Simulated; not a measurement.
Relaxed structure of Zn(CH3)2 on the (001) surface of WS₂, one molecule per 77.7 Å² (the molecule's atoms stand last):

```
CELL_PARAMETERS angstrom
9.47161 0.00000 0.00000
-4.73580 8.20265 0.00000
0.00000 0.00000 23.67297
ATOMIC_POSITIONS crystal
S 0.44444 0.22222 0.33794
S 0.44444 0.55556 0.33794
S 0.44444 0.88889 0.33794
S 0.77778 0.22222 0.33794
S 0.77778 0.55556 0.33794
S 0.77778 0.88889 0.33794
S 0.11111 0.22222 0.33794
S 0.11111 0.55556 0.33794
S 0.11111 0.88889 0.33794
W 0.22228 0.11108 0.40458
W 0.22235 0.44462 0.40451
W 0.22224 0.77775 0.40455
W 0.55559 0.11108 0.40455
W 0.55555 0.44447 0.40459
W 0.55554 0.77781 0.40443
W 0.88876 0.11100 0.40458
W 0.88887 0.44444 0.40461
W 0.88883 0.77776 0.40459
S 0.44454 0.22208 0.47115
S 0.44462 0.55604 0.47099
S 0.44450 0.88882 0.47119
S 0.77777 0.22215 0.47124
S 0.77770 0.55559 0.47128
S 0.77724 0.88856 0.47104
S 0.11127 0.22253 0.47105
S 0.11119 0.55555 0.47122
S 0.11121 0.88878 0.47115
Zn 0.17362 0.19895 0.60592
C 0.96434 0.00079 0.60852
H 0.86783 0.02074 0.59144
H 0.96510 0.90325 0.58366
H 0.93145 0.95708 0.65218
C 0.38296 0.39673 0.61035
H 0.42920 0.41705 0.65395
H 0.47384 0.39096 0.58309
H 0.37405 0.50345 0.59742
```

Level of theory: DFT PBE+D3(BJ), scalar-relativistic, plane waves, PAW. Settings: cutoff 420 eV, Γ-centred mesh 2×2×1 on the computed 36-atom cell, Gaussian smearing of 0.05 eV; no spin polarisation. A dipole correction removes the field between periodic images along c.

The slab and the molecular layer are also computed alone at these places.

**Question.** How does the adsorption energy per molecule split into interaction and deformation?

**Answer.** E_ads = -0.431 eV: interaction of the rigid parts -0.442 eV, deformation of the slab +0.010 eV, deformation of the molecule with its lateral interactions +0.001 eV.

**Question.** How much charge moves across the plane at z = 12.48 Å, midway between slab and molecule?

**Answer.** No net charge (under 0.01 e); half the integral of |Δρ| is 0.07 e.

The reference crystal is a form of WS2, which isn't its usual structure.

Wall time of the runs, where recorded: PBE+D3(BJ) single point (3 runs, 9 to 36 atoms), 3.2 to 18 s each on 8 threads; PBE+D3(BJ) cell relaxation (3 atoms), 29 s on one thread; PBE+D3(BJ) relaxation (4 runs, 9 to 36 atoms), 21 s to 5.5 min each on 4 to 8 threads. They ran on various AMD EPYC and Intel Xeon processors. Launch command of the longest: `dft run input.yaml --threads 8 --pin off --max-ram 20480MiB --backend cpu --events-out ev --progress --plain --runs-dir out`. The times give a sense of scale, and aren't a controlled comparison. The hosts were shared, and the program was a development build.
